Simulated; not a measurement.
NiI2 (R-3m); total moment held at 1.13 μB.

```xyz
3
Lattice="1.9460 1.1235 6.5447 -1.9460 1.1235 6.5447 0.0000 -2.2470 6.5447" Properties=species:S:1:pos:R:3 pbc="T T T"
Ni    0.0000    0.0000    0.0000
I     0.0000    0.0000    4.9085
I     0.0000    0.0000   14.7255
```

The source of the geometry is a structure as deposited in COD (the entry's cell lengths or inner coordinates differ somewhat from later room-temperature determinations); atoms and cell stay fixed.

Functional, mesh and filling: PBE, 10×10×10 k mesh, Fermi–Dirac smearing of 0.1 eV. PAW means the program on its default frozen-core files. Site moments are integrated in spheres about the atoms. Start moments (μB): Ni1 0.777, I2 0.176, I3 0.177.

The self-consistent cycle went as follows.

| iteration | Harris–Foulkes energy less the last (meV) | density residual (eV) | M (μB) | ∫|m| (μB) |
| --- | --- | --- | --- | --- |
| 1 | -7659.082 | 4.8e+01 | 1.1300 | 1.1309 |
| 2 | -1312.355 | 3.7e+00 | 1.1300 | 1.1343 |
| 3 | -594.244 | 3.7e+00 | 1.1300 | 1.1384 |
| 4 | -198.829 | 2.8e+00 | 1.1300 | 1.1720 |
| 5 | -162.344 | 1.6e+00 | 1.1300 | 1.1438 |
| 6 | -248.910 | 2.6e+00 | 1.1300 | 1.1434 |
| 7 | -85.742 | 9.8e-01 | 1.1300 | 1.1564 |
| 8 | 0.796 | 5.3e-03 | 1.1300 | 1.1784 |
| 9 | 0.220 | 1.3e-03 | 1.1300 | 1.1801 |
| 10 | 0.027 | 1.2e-04 | 1.1300 | 1.1817 |
| 11 | 0.006 | 7.1e-06 | 1.1300 | 1.1820 |
| 12 | 0.001 | 7.8e-07 | 1.1300 | 1.1820 |
| 13 | 0.000 | 1.1e-06 | 1.1300 | 1.1820 |
| 14 | 0.000 | 1.2e-07 | 1.1300 | 1.1820 |
| 15 | 0.000 | 7.2e-09 | 1.1300 | 1.1820 |

Site moments (μB): Ni1 0.86, I2 0.09, I3 0.09. Cell moment 1.13 μB.

The runs typed with the search for lower states off end where their start leads. Spin–orbit coupling is left out although heavy atoms are present. None of this fixes the real material's magnetic order: only patterns that fit the cell were computed, at zero temperature, with a functional that can overstate moments.

Time and hardware: the run behind this (3 atoms in its input) took 1.7 min of wall time on 2 threads of Arm Neoverse N1, with a peak memory of 0.69 GiB. The command was `dft run input.yaml --threads 2 --pin off --max-ram 6144MiB --backend cpu --events-out ev --progress --plain --runs-dir out`. The host was shared, and the program was a development build.
